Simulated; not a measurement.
# ZrCl: relaxing cell and atoms at 20 GPa

Aim: in ZrCl, a database entry, slightly rescaled, relax cell and atoms at 20 GPa, then read levels, charges and fields where it ends.

All numbers below are computed with an electronic-structure code (DFT, PBE, no spin polarisation, plane waves, PAW).

### Step 1. Geometry

It takes space group R-3m (No. 166, trigonal). The conventional cell has a = 3.427 Å, b = 3.427 Å, c = 26.791 Å, α = 90.00°, β = 90.00°, γ = 120.00°. Cl (site symmetry 3m) has 3 Cl at 2.82 Å and 3 Zr at 3.12 Å as nearest neighbours. Zr (site symmetry 3m) is surrounded by 3 Zr at 2.88 Å and 3 Cl at 3.12 Å.

Its coordinates follow in the input file.

The first density is read from a saved solution for the starting cell.

### Step 2. Relaxing

File input.yaml:

```yaml
crystal:
  lattice:
    - [1.713403, 2.967694, 0.0]
    - [-1.713403, 2.967694, 0.0]
    - [0.0, -1.978463, 8.930466]
  atoms:
    - { symbol: Cl, position: [0.3708, 0.3708, 0.1124] }
    - { symbol: Cl, position: [0.6292, 0.6292, 0.8876] }
    - { symbol: Zr, position: [0.1276, 0.1276, 0.3828] }
    - { symbol: Zr, position: [0.8724, 0.8724, 0.6172] }
  symmetry: { tolerance: 0.0003 }
kpoints:
  mp_grid: { grid: [7, 7, 7], shift: [0, 0, 0] }
magnetization:
  spin_polarized: false
scf:
  occupations: { method: fermi_dirac }
  lower_state_search: "off"
hamiltonian:
  pseudopotentials: { kind: paw }
  xc: pbe
basis:
  ecutwfc: 420
  fft_grid_basis: typed
relax:
  max_steps: 40
  cell: { p_target: 20.0 }
  f_tol: 0.03
output:
  forces: true
  stress: true
  eigenvalues: true
  bader: true
  populations: true
  elf: true
  write_potential: true
  volumetric_format: npy
  dos:
    e_range: [-12, 8]
    de: 0.05
    projected: { site_lists: { Cl: [Cl], Zr: [Zr] } }
checkpoint:
  read: saved_state
```

On the command line:

```
dft run input.yaml --threads 2 --pin off --max-ram 3584MiB --backend cpu --events-out ev --progress --plain --runs-dir out
```

Log, cut to the lines that bear on the results:

```text
Warning: crystal.lattice misses the space group found at crystal.symmetry.tolerance 3.0e-4 in a digit that the deck types, which is why this is a warning: making the lattice exact moves one of its numbers by a whole unit of that number's last typed decimal, or more. The operation that it [...]
Warning: checkpoint.read: basis.xc_grid differs: saved 1, current 2 (points along each axis for each point of the dense box; where the key is left out runs that use forces, runs that use the stress, dielectric runs by a finite field, finite-displacement phonons, runs of [...]
Warning: RAYON_NUM_THREADS=2 ignored (pool sized by the plan → 2); use --threads N
[...]
Pseudopotentials: kind: paw
Pseudopotential: Cl, paw, valence charge 7, recommended cutoff 420 eV (normal), Cl.paw
Pseudopotential: Zr, paw, valence charge 12, recommended cutoff 420 eV (normal), Zr.paw
Functional definition: PBE
[...]
Crystal: 4 atoms, lattice volume = 90.820 Å³
Basis set: ecut = 420 eV, 1739 PW (Γ), exchange–correlation on 48×48×128 points (8 copies of the dense FFT grid, shifted against one another)
Bands: 23, of which v1, the nominal top of the filled ones, is band 19 counted from 1 (18 counted from 0)
Symmetry: 12 space group operations
Space group: R-3m (ITA 166), of the structure as read, at distance tolerance 1.3e-3 Å
k-points: 44 of 343
[...]
SCF iter   1: F=—  HF=-10528.630536 eV  |F-HF|=—  |Δ(HF+E_count)|=         —  Δρ=7.56e-4  dr2=1.14e-3  ethr=2.56e-6  ⟨swp⟩=2.3  Hψ=5987  notcnv=0
[...]
relax step   1: F+E_penalty+E_count = -10528.63094839 eV  Δ(F+E_penalty+E_count) = +0.000e0 eV  max|allowed force component| = 5.279e0 eV/Å  Δτ_max = 0.0000 Å  P = -0.795 GPa  Ω = 90.820 Å³  (6 SCF iters, dr2 threshold 1.00e-7 eV, accepted)
[...]
relax step   2: F+E_penalty+E_count = -10530.98896704 eV  Δ(F+E_penalty+E_count) = -2.358e0 eV  max|allowed force component| = 2.673e0 eV/Å  Δτ_max = 0.1950 Å  P = +0.424 GPa  Ω = 83.782 Å³  energy of the carried Pulay correction = +5.353e-4 eV  (7 SCF iters, dr2 threshold 4.00e-7 eV, accepted)
[...]
relax step   3: F+E_penalty+E_count = -10530.99329269 eV  Δ(F+E_penalty+E_count) = -4.326e-3 eV  max|allowed force component| = 4.267e-1 eV/Å  Δτ_max = 0.1790 Å  P = +19.504 GPa  Ω = 74.162 Å³  energy of the carried Pulay correction = +1.341e-3 eV  (8 SCF iters, dr2 threshold 4.00e-7 eV, accepted)
[...]
SCF iter   7: F=-10530.690084 eV  HF=-10530.690083 eV  |F-HF|=1.40e-7  |Δ(HF+E_count)|=   3.92e-6  Δρ=1.35e-5  dr2=1.64e-7  ethr=1.05e-9  ⟨swp⟩=12.1  Hψ=8196  notcnv=0
```

### Step 3. The output, continued

The log, continued:

```text
SCF 4 converged in 7 iterations: F = -10530.690084 eV  dr2 = 1.64e-7
relax step   4: F+E_penalty+E_count = -10530.69008354 eV  Δ(F+E_penalty+E_count) = +3.032e-1 eV  max|allowed force component| = 4.133e-1 eV/Å  Δτ_max = 0.0857 Å  P = +22.058 GPa  Ω = 71.807 Å³  energy of the carried Pulay correction = +1.553e-3 eV  (7 SCF iters, dr2 threshold 4.00e-7 eV, rejected (line search))
Crystal: 4 atoms, lattice volume = 73.546 Å³
Basis set: ecut = 420 eV, 1449 PW (Γ), exchange–correlation on 48×48×128 points (8 copies of the dense FFT grid, shifted against one another)
iter 1 solved again at ethr=6.16e-4 eV; its pass at ethr=3.10e-3 eV (dr2=2.34e-1 eV) is discarded
SCF iter   1: F=—  HF=-10530.979161 eV  |F-HF|=—  |Δ(HF+E_count)|=         —  Δρ=6.42e-3  dr2=2.36e-1  ethr=6.16e-4  ⟨swp⟩=1.0  Hψ=5631  notcnv=0
preconditioner: auto → Kerker (q_TF=auto, 2.444 Å⁻¹)  [metal: Δε(μ)=0.081 eV  Ē_g=8.686 eV  σ=0.100 eV  W_gap=0.20  n_scr=18 (ndim 8)  ℏωp=20.3 eV  f_vac=0.003  D(μ)=1.27/eV (n_scr^D=4)]
SCF iter   2: F=—  HF=-10530.955796 eV  |F-HF|=—  |Δ(HF+E_count)|=   2.34e-2  Δρ=3.85e-3  dr2=1.17e-1  ethr=6.16e-4  ⟨swp⟩=1.0  Hψ=1012  notcnv=0
SCF iter   3: F=—  HF=-10530.935057 eV  |F-HF|=—  |Δ(HF+E_count)|=   2.07e-2  Δρ=1.64e-3  dr2=1.08e-2  ethr=3.09e-4  ⟨swp⟩=2.0  Hψ=1292  notcnv=0
SCF iter   4: F=—  HF=-10530.933289 eV  |F-HF|=—  |Δ(HF+E_count)|=   1.77e-3  Δρ=4.56e-4  dr2=3.70e-4  ethr=2.85e-5  ⟨swp⟩=2.2  Hψ=1673  notcnv=0
SCF iter   5: F=—  HF=-10530.933394 eV  |F-HF|=—  |Δ(HF+E_count)|=   1.05e-4  Δρ=1.25e-4  dr2=1.35e-5  ethr=9.73e-7  ⟨swp⟩=2.0  Hψ=1411  notcnv=0
SCF iter   6: F=—  HF=-10530.933417 eV  |F-HF|=—  |Δ(HF+E_count)|=   2.29e-5  Δρ=3.75e-5  dr2=1.16e-6  ethr=3.56e-8  ⟨swp⟩=2.0  Hψ=1477  notcnv=0
SCF iter   7: F=—  HF=-10530.933417 eV  |F-HF|=—  |Δ(HF+E_count)|=   1.89e-7  Δρ=8.30e-6  dr2=6.39e-8  ethr=3.05e-9  ⟨swp⟩=2.0  Hψ=1486  notcnv=0
SCF iter   8: F=—  HF=-10530.933417 eV  |F-HF|=—  |Δ(HF+E_count)|=   5.28e-8  Δρ=2.17e-6  dr2=4.35e-9  ethr=1.68e-10  ⟨swp⟩=2.0  Hψ=1454  notcnv=0
SCF iter   9: F=—  HF=-10530.933417 eV  |F-HF|=—  |Δ(HF+E_count)|=   2.82e-9  Δρ=5.74e-7  dr2=3.38e-10  ethr=1.14e-11  ⟨swp⟩=2.0  Hψ=1458  notcnv=0
SCF iter  10: F=-10530.933417 eV  HF=-10530.933417 eV  |F-HF|=3.64e-12  |Δ(HF+E_count)|=  1.86e-10  Δρ=1.27e-7  dr2=1.59e-11  ethr=1.00e-12  ⟨swp⟩=6.6  Hψ=5150  notcnv=0
SCF 5 converged in 10 iterations: F = -10530.933417 eV  dr2 = 1.59e-11
relax step   5: F+E_penalty+E_count = -10530.93341708 eV  Δ(F+E_penalty+E_count) = +5.988e-2 eV  max|allowed force component| = 5.446e-3 eV/Å  Δτ_max = 0.0349 Å  P = +19.640 GPa  Ω = 73.546 Å³  energy of the carried Pulay correction = +1.396e-3 eV  (10 SCF iters, accepted)
Crystal: 4 atoms, lattice volume = 73.308 Å³
iter 1 solved again at ethr=8.48e-6 eV; its pass at ethr=3.10e-3 eV (dr2=3.22e-3 eV) is discarded
SCF iter   1: F=—  HF=-10530.904484 eV  |F-HF|=—  |Δ(HF+E_count)|=         —  Δρ=6.91e-4  dr2=3.23e-3  ethr=8.48e-6  ⟨swp⟩=1.0  Hψ=4639  notcnv=0
preconditioner: auto → Kerker (q_TF=auto, 2.445 Å⁻¹)  [metal: Δε(μ)=0.101 eV  Ē_g=8.497 eV  σ=0.100 eV  W_gap=0.24  n_scr=18 (ndim 8)  ℏωp=20.3 eV  f_vac=0.002  D(μ)=1.18/eV (n_scr^D=4)]
SCF iter   2: F=—  HF=-10530.904189 eV  |F-HF|=—  |Δ(HF+E_count)|=   2.95e-4  Δρ=4.10e-4  dr2=1.59e-3  ethr=8.48e-6  ⟨swp⟩=1.0  Hψ=1012  notcnv=0
SCF iter   3: F=—  HF=-10530.903920 eV  |F-HF|=—  |Δ(HF+E_count)|=   2.69e-4  Δρ=1.80e-4  dr2=1.43e-4  ethr=4.19e-6  ⟨swp⟩=2.1  Hψ=1279  notcnv=0
SCF iter   4: F=—  HF=-10530.903897 eV  |F-HF|=—  |Δ(HF+E_count)|=   2.35e-5  Δρ=5.03e-5  dr2=4.09e-6  ethr=3.77e-7  ⟨swp⟩=2.0  Hψ=1325  notcnv=0
SCF iter   5: F=-10530.903898 eV  HF=-10530.903898 eV  |F-HF|=2.74e-7  |Δ(HF+E_count)|=   1.39e-6  Δρ=1.42e-5  dr2=1.72e-7  ethr=1.05e-9  ⟨swp⟩=8.3  Hψ=8031  notcnv=0
SCF 6 converged in 5 iterations: F = -10530.903898 eV  dr2 = 1.72e-7
relax step   6: F+E_penalty+E_count = -10530.90389845 eV  Δ(F+E_penalty+E_count) = +2.952e-2 eV  max|allowed force component| = 3.430e-3 eV/Å  Δτ_max = 0.0022 Å  P = +20.106 GPa  Ω = 73.308 Å³  energy of the carried Pulay correction = +1.417e-3 eV  (5 SCF iters, dr2 threshold 4.00e-7 eV, accepted)
Crystal: 4 atoms, lattice volume = 73.362 Å³
iter 1 solved again at ethr=3.73e-7 eV; its pass at ethr=3.10e-3 eV (dr2=1.42e-4 eV) is discarded
SCF iter   1: F=—  HF=-10530.910667 eV  |F-HF|=—  |Δ(HF+E_count)|=         —  Δρ=1.45e-4  dr2=1.40e-4  ethr=3.73e-7  ⟨swp⟩=1.0  Hψ=4636  notcnv=0
preconditioner: auto → Kerker (q_TF=auto, 2.445 Å⁻¹)  [metal: Δε(μ)=0.099 eV  Ē_g=8.522 eV  σ=0.100 eV  W_gap=0.24  n_scr=18 (ndim 8)  ℏωp=20.3 eV  f_vac=0.002  D(μ)=1.19/eV (n_scr^D=4)]
SCF iter   2: F=—  HF=-10530.910656 eV  |F-HF|=—  |Δ(HF+E_count)|=   1.19e-5  Δρ=8.62e-5  dr2=6.87e-5  ethr=3.69e-7  ⟨swp⟩=1.0  Hψ=1012  notcnv=0
SCF iter   3: F=—  HF=-10530.910645 eV  |F-HF|=—  |Δ(HF+E_count)|=   1.10e-5  Δρ=3.60e-5  dr2=5.64e-6  ethr=1.81e-7  ⟨swp⟩=2.1  Hψ=1279  notcnv=0
SCF iter   4: F=—  HF=-10530.910640 eV  |F-HF|=—  |Δ(HF+E_count)|=   4.96e-6  Δρ=1.10e-5  dr2=2.03e-7  ethr=1.49e-8  ⟨swp⟩=2.1  Hψ=1346  notcnv=0
SCF iter   5: F=-10530.910640 eV  HF=-10530.910640 eV  |F-HF|=1.40e-8  |Δ(HF+E_count)|=   6.63e-8  Δρ=3.19e-6  dr2=9.93e-9  ethr=7.82e-11  ⟨swp⟩=9.4  Hψ=6741  notcnv=0
SCF 7 converged in 5 iterations: F = -10530.910640 eV  dr2 = 9.93e-9
relax step   7: F+E_penalty+E_count = -10530.91063969 eV  Δ(F+E_penalty+E_count) = -6.741e-3 eV  max|allowed force component| = 3.534e-4 eV/Å  Δτ_max = 0.0001 Å  P = +19.994 GPa  Ω = 73.362 Å³  energy of the carried Pulay correction = +1.412e-3 eV  (5 SCF iters, dr2 threshold 2.97e-8 eV, accepted)
Basis set: ecut = 420 eV, 1449 PW (Γ), exchange–correlation on 48×48×120 points (8 copies of the dense FFT grid, shifted against one another)
Initial wavefunctions: pseudopotential atomic-orbital guess (no wavefunctions were taken with the density)
iter 1 solved again at ethr=8.97e-8 eV; its pass at ethr=3.10e-3 eV (dr2=3.41e-5 eV) is discarded
SCF iter   1: F=—  HF=-10530.909627 eV  |F-HF|=—  |Δ(HF+E_count)|=         —  Δρ=1.35e-4  dr2=1.29e-6  ethr=8.97e-8  ⟨swp⟩=3.3  Hψ=7437  notcnv=0
preconditioner: auto → Kerker (q_TF=auto, 2.445 Å⁻¹)  [metal: Δε(μ)=0.099 eV  Ē_g=8.517 eV  σ=0.100 eV  W_gap=0.24  n_scr=18 (ndim 8)  ℏωp=20.3 eV  f_vac=0.002  D(μ)=1.19/eV (n_scr^D=4)]
SCF iter   2: F=—  HF=-10530.909632 eV  |F-HF|=—  |Δ(HF+E_count)|=   4.91e-6  Δρ=7.05e-5  dr2=3.51e-7  ethr=3.39e-9  ⟨swp⟩=1.8  Hψ=1469  notcnv=0
SCF iter   3: F=—  HF=-10530.909633 eV  |F-HF|=—  |Δ(HF+E_count)|=   1.02e-6  Δρ=2.67e-6  dr2=7.62e-9  ethr=9.23e-10  ⟨swp⟩=2.0  Hψ=1847  notcnv=0
SCF iter   4: F=—  HF=-10530.909633 eV  |F-HF|=—  |Δ(HF+E_count)|=   1.27e-9  Δρ=6.59e-7  dr2=2.12e-9  ethr=2.00e-11  ⟨swp⟩=2.5  Hψ=1457  notcnv=0
SCF iter   5: F=—  HF=-10530.909633 eV  |F-HF|=—  |Δ(HF+E_count)|=  1.27e-10  Δρ=2.31e-7  dr2=1.49e-10  ethr=5.58e-12  ⟨swp⟩=2.0  Hψ=1405  notcnv=0
SCF iter   6: F=-10530.909633 eV  HF=-10530.909633 eV  |F-HF|=0.00e0  |Δ(HF+E_count)|=  2.55e-11  Δρ=5.49e-8  dr2=2.67e-12  ethr=1.00e-12  ⟨swp⟩=6.0  Hψ=4632  notcnv=0
SCF 8 converged in 6 iterations: F = -10530.909633 eV  dr2 = 2.67e-12
relax step   8: F+E_penalty+E_count = -10530.90963259 eV  Δ(F+E_penalty+E_count) = +1.007e-3 eV  max|allowed force component| = 2.847e-4 eV/Å  Δτ_max = 0.0000 Å  P = +19.989 GPa  Ω = 73.362 Å³  stress off target by 1.36e-2 GPa  SCF on the basis re-selected at this cell (its energy is not comparable with the rows above)  (6 SCF iters)
basis re-selected at this cell: Δ(F+E_penalty+E_count) = +1.007e-3 eV, ΔP = -0.005 GPa vs the last step (what re-selecting the basis moved, of the pressure what is left beyond the Pulay correction that the steps carried, after the strain that the cell walked since its last selection, with what the two solves' SCF thresholds leave and, on support functions, any second-order correction that the steps lacked; it is no measure of the basis error at this ecutwfc). The dense FFT grid was sized anew with the basis: this SCF ran on 24×24×60 points, the steps before it on 24×24×64, so part of this shift can come from that change (see relax.cell in the input reference). This SCF's stress stands 1.36e-2 GPa from its target on what of the cell is left free (relax.cell.stress_tol is 5.00e-2 GPa) and its largest allowed force component is 2.85e-4 eV/Å (relax.f_tol is 3.00e-2 eV/Å): within both
SCF converged after 6 iterations
Free energy (F): -10530.909633 eV
Harris-Foulkes:  -10530.909633 eV  (|F-HF|=0.00e0)
Internal energy: -10530.872024 eV  (E = F + TS)
E sigma→0 (E₀):  -10530.890828 eV
Entropy (-TS):   -0.037609 eV (-9.402 meV/atom)
Fermi energy:    13.493950 eV
--- Per-component energies (eV) ---
  E_band       = -157.841375
  E_kinetic    = 1003.372672
  E_local      = -1752.649103  (includes V_loc(G=0)·N_el)
  E_nonlocal   = 216.977937
  E_hartree    = 581.588351
  E_xc         = -543.478964
  E_vxc        = -633.995052  (∫ρ·V_xc dr)
  E_paw        = -7226.914687  (= ΣΔE_a)
  E_vpaw       = -154.724798  (= ΣTr[D̂ρ^β])
  E_aug_tail   = 0.000231  (compensation charges beyond the density's cutoff)
  E_ewald      = -2809.768460
  E_smearing   = -0.037609  (= −TS)
  E_closure    = 0.000000  (closes the sum)
  Σ components = -10530.909633   (vs F -10530.909633, Δ=0.00e0)
--- Forces (eV/Å), atoms counted from 1 ---
  atom   1  Cl     0.00000000     0.00000000    -0.00028468
  atom   2  Cl    -0.00000000    -0.00000000     0.00028468
  atom   3  Zr     0.00000000    -0.00000000     0.00008364
  atom   4  Zr    -0.00000000     0.00000000    -0.00008364
  max |Σ_I F_I| component: 9.25e-18 eV/Å
--- Stress (GPa, compression-positive) ---
       19.986368      -0.000000       0.000000
       -0.000000      19.986368      -0.000000
        0.000000      -0.000000      19.993523
  P = ⅓ Tr σ = 19.9888 GPa (199.888 kbar)
--- Band table (eV; the first three rows and the last of 44) ---
  k-point 0: bands = ["-35.5385", "-35.3873", "-14.1584", "-13.4125", "-13.2183", "-13.2183", "-13.0784", "-13.0784", "-4.9667", "-3.9810", "5.4989", "7.9240", "8.9924", "8.9924", "9.3732", "9.3732", "10.8543", "12.0221", "14.0421", "14.0421", "14.1161", "14.6653", "14.6653"]
  k-point 1: bands = ["-35.5385", "-35.3873", "-14.1577", "-13.4134", "-13.2183", "-13.2183", "-13.0784", "-13.0784", "-4.9565", "-3.9935", "5.5395", "7.8428", "9.0036", "9.0036", "9.3585", "9.3585", "10.9289", "11.9927", "14.0424", "14.0424", "14.1206", "14.6993", "14.6993"]
  k-point 2: bands = ["-35.5385", "-35.3873", "-14.1562", "-13.4155", "-13.2183", "-13.2183", "-13.0784", "-13.0784", "-4.9325", "-4.0227", "5.6389", "7.6591", "9.0328", "9.0328", "9.3214", "9.3214", "11.1043", "11.9113", "14.0441", "14.0441", "14.1326", "14.7772", "14.7772"]
  k-point 43: bands = ["-35.3763", "-35.3483", "-13.9479", "-13.8956", "-13.7850", "-13.5221", "-13.3885", "-13.3205", "-3.7596", "-3.5563", "5.9228", "6.0697", "6.7116", "7.6236", "7.8272", "8.2038", "11.5590", "12.4494", "12.5419", "14.7422", "15.0118", "15.5053", "16.0433"]
--- Relaxed structure (7 steps of the walk, 6 accepted, 1 SCFs on fresh bases) ---
  F+E_penalty+E_count = -10530.90963259 eV   max|allowed force component| = 2.847e-4 eV/Å   (the final SCF, on the basis selected at the relaxed cell)
  cell:  # Å, volume = 73.3621 Å³
    - [1.6124502220508812, 2.792845709267844, 5.212209101266365e-8]
    - [-1.6124502220508812, 2.792845709267844, 5.212209101266365e-8]
    - [-8.95098129310317e-33, -1.861897291525808, 8.145325574404707]
  atoms:
    - { symbol: Cl, position: [0.3815410781220852, 0.3815410781220852, 0.1446232343662555] }
    - { symbol: Cl, position: [0.6184589218779148, 0.6184589218779148, 0.8553767656337442] }
    - { symbol: Zr, position: [0.11879684098236137, 0.11879684098236137, 0.35639052294708407] }
    - { symbol: Zr, position: [0.8812031590176386, 0.8812031590176386, 0.6436094770529156] }
--- Löwdin populations: 4 sites ---
  site symbol       q [e]
     0     Cl      7.1278
     1     Cl      7.1278
     2     Zr     11.7386
     3     Zr     11.7386
  spilling = 0.007032 (of n_electrons = 38.000000)
--- Bader charges: 4 sites ---
  site symbol  charge [e]  shift [e]
     0     Cl     -0.6756     0.0005
     1     Cl     -0.6756     0.0005
     2     Zr      0.6756     0.0005
     3     Zr      0.6757     0.0005
  estimated error of the sums over rays = 4.0e-4 e
```

It took 34 s on 2 threads of Arm Neoverse V2, shared host; peak memory 0.48 GiB.

The steps of the relaxation:

| step | energy from step 1 (eV/cell) | largest force component (eV/Å) | pressure (GPa) | volume (Å³) |
| --- | --- | --- | --- | --- |
| 1 | 0.0000 | 5.2786 | -0.80 | 90.82 |
| 2 | -2.3580 | 2.6733 | 0.42 | 83.78 |
| 3 | -2.3623 | 0.4267 | 19.50 | 74.16 |
| 4x | -2.0591 | 0.4133 | 22.06 | 71.81 |
| 5 | -2.3025 | 0.0054 | 19.64 | 73.55 |
| 6 | -2.2730 | 0.0034 | 20.11 | 73.31 |
| 7 | -2.2797 | 0.0004 | 19.99 | 73.36 |
| 8 | -2.2787 | 0.0003 | 19.99 | 73.36 |

Step 1 is the start. Step 8 repeats the geometry before on a plane-wave basis chosen anew for that cell, so the energy can jump there without any move; the table keeps such jumps. 1 step was tried and not accepted (marked x).

| input's cell | before | after | change |
| --- | --- | --- | --- |
| a (Å) | 3.427 | 3.225 | -5.9 % |
| b (Å) | 3.427 | 3.225 | -5.9 % |
| c (Å) | 9.147 | 8.355 | -8.7 % |
| α (°) | 100.80 | 101.13 | +0.33° |
| β (°) | 100.80 | 101.13 | +0.33° |
| volume (Å³/atom) | 22.71 | 18.34 | -19.2 % |

The largest move, 0.26 Å, apart from the change of the cell, is shared by several atoms, Cl1 among them.

At a target of 20 GPa the walk lowers the enthalpy E + PV, so the energy alone may rise.

### Step 4. Density of states

States per cell by energy window, from dos.tsv and pdos.tsv (tetrahedra; eV from the Fermi level):

| from | to | total | Cl p | Zr s | Zr d |
| --- | --- | --- | --- | --- | --- |
| -8.0 | -7.0 | 3.18 | 2.71 | 0.10 | 0.33 |
| -7.0 | -6.0 | 1.72 | 1.41 | 0.10 | 0.15 |
| -6.0 | -5.0 | 4.82 | 3.81 | 0.16 | 0.67 |
| -5.0 | -4.0 | 2.26 | 1.91 | 0.03 | 0.29 |
| -4.0 | -3.0 | 0.00 | 0.00 | 0.00 | 0.00 |
| -3.0 | -2.0 | 1.59 | 0.18 | 0.25 | 1.09 |
| -2.0 | -1.0 | 2.38 | 0.22 | 0.29 | 1.75 |
| -1.0 | 0.0 | 1.94 | 0.17 | 0.14 | 1.51 |

The bands computed are complete only to about 1.2 eV above the Fermi level.

### Step 5. Charges

By element, from the tables in the log (a charge is positive for electrons lost): Löwdin charges also hold the electrons that the projection spills.

| element | atoms | Bader charge (e) | Bader volume (Å³) | Löwdin charge (e) |
| --- | --- | --- | --- | --- |
| Cl | 2 | -0.68 | 19.2 | -0.13 |
| Zr | 2 | +0.68 | 17.5 | +0.26 |

Löwdin charges rest on a small set of atomic orbitals that misses 0.7 % of the electrons, so they need not add up to the cell's charge and can differ from Bader's even in sign.

### Step 6. Fields in real space

Maps in the plane spanned by a and b at height 0.855 along c (axes of the input's cell), one cell: a runs left to right (10 points from zero), b bottom to top (10 points), 60° apart. These are the smooth PAW fields, not the true ones near the nuclei.

Valence density. Ten steps from '0' (0.00 e/Å³) to '9' (1.79 e/Å³), finer at the low end (step k begins (100^(k/10) - 1)/99 of the way up):
```
3467888754
4468999975
4458997997
5447990798
6435799998
6433579998
6433357887
5433334566
4444444444
3456665443
```

ELF. Ten even steps from '0' (0.03) to '9' (0.88):
```
0279999840
0179999994
2059964898
6028982499
8104998699
8300599999
7200048999
4100002577
1012310012
0147886200
```

Atoms within 0.2 Å of the plane, in fractions of a and b: Cl at (0.62, 0.62).

At the density minimum on some short contacts:

| contact | length (Å) | minimum at (fraction) | density (e/Å³) | ELF |
| --- | --- | --- | --- | --- |
| Cl1–Zr3 | 2.538 | 0.53 | 0.391 | 0.17 |
| Zr3–Zr4 | 2.990 | 0.50 | 0.212 | 0.17 |

```
fraction  Cl1–Zr3  Zr3–Zr4
     0.2     1.85     3.05
     0.3     1.31    0.914
     0.4    0.649    0.281
     0.5    0.396    0.212
     0.6    0.593    0.281
     0.7     1.83    0.914
     0.8      3.8     3.05
```

(Smooth valence density in e/Å³ at fractions of each contact.)

### Step 7. Results

| quantity | value |
| --- | --- |
| moves | 5 |
| largest move | 0.26 Å (Cl) |
| space group (0.01 Å), before / after | R-3m / R-3m |
| cell | a = 3.225 Å, b = 3.225 Å, c = 8.355 Å, α = 101.13°, β = 101.13°, γ = 60.00° |
| volume | 18.34 Å³/atom (-19.2 %) |
| pressure at the end | 19.99 GPa |
| character | metal |
| density of states, mean within 0.25 eV of the Fermi level | 0.66 per eV per cell |
| Bader charges | Cl -0.68, Zr +0.68 e |

**Reading.** The volume shrank by 19.2 %, and the largest move of an atom is 0.26 Å apart from the change of the cell. The run held to 12 symmetry operations, so a lower structure without them is not ruled out. The cell is metallic; within 0.25 eV of the Fermi level the density of states averages 0.66 per eV per cell, mostly Zr d (88 %). By Bader's partition Zr gives up most (+0.68 e) and Cl takes most (-0.68 e).

Keep in mind: the k mesh is coarse for a cell without a gap.
